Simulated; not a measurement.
**Hf$_{3}$N$_{2}$ (R-3m): electronic heat capacity and spin susceptibility from the density of states**

Theory: DFT PBE, scalar-relativistic, plane waves, PAW.

Plane waves to 420 eV, a k mesh through Γ of 12×12×12 on the computed 5-atom cell and Gaussian smearing (0.10 eV); no spin polarisation.

Relaxed cell: R-3m, a = 3.226 Å, b = 3.226 Å, c = 23.387 Å, α = 90.00°, β = 90.00°, γ = 120.00°, 5 atoms in the primitive cell. Whether it is the stable form of this composition wasn't checked.

The density of states at the Fermi level is 1.358 states/eV in the cell of 5 atoms (1 formula unit; both spins, tetrahedra on a 18×18×18 mesh).

Question: What Sommerfeld coefficient and Pauli susceptibility does this give?

Answer: Per formula unit N(E_F) = 1.358 states/eV. γ = (π²/3) k_B² N(E_F) N_A = 2.357 mJ/(mol K²) per state/eV, so γ = 3.2 mJ/(mol K²), a mole of formula units. χ_P = μ_B² N(E_F) N_A = 3.23×10⁻⁵ emu/mol per state/eV gives 4.4×10⁻⁵ emu/mol. This is the bare band result: a measured γ of the same phase is as a rule larger by a factor 1 + λ from phonons and spin fluctuations, the spin part of χ is larger by the Stoner factor, and a measured χ also holds orbital and core terms. N(E_F) at one energy is sensitive to the mesh where the density of states has sharp peaks.

Spin-orbit coupling is left out, which matters for the bands of heavy elements.

Time and hardware: a run of the PBE single point behind this (5 atoms in its input) took 3.8 min of wall time on one thread of Intel Xeon Platinum 8259CL (Skylake/Cascade Lake), with a peak memory of 1.4 GiB. The command was `dft run input.yaml --threads 1 --pin off --max-ram 2560MiB --backend cpu --events-out ev --progress --plain --runs-dir out`. The host was shared, and the program was a development build.
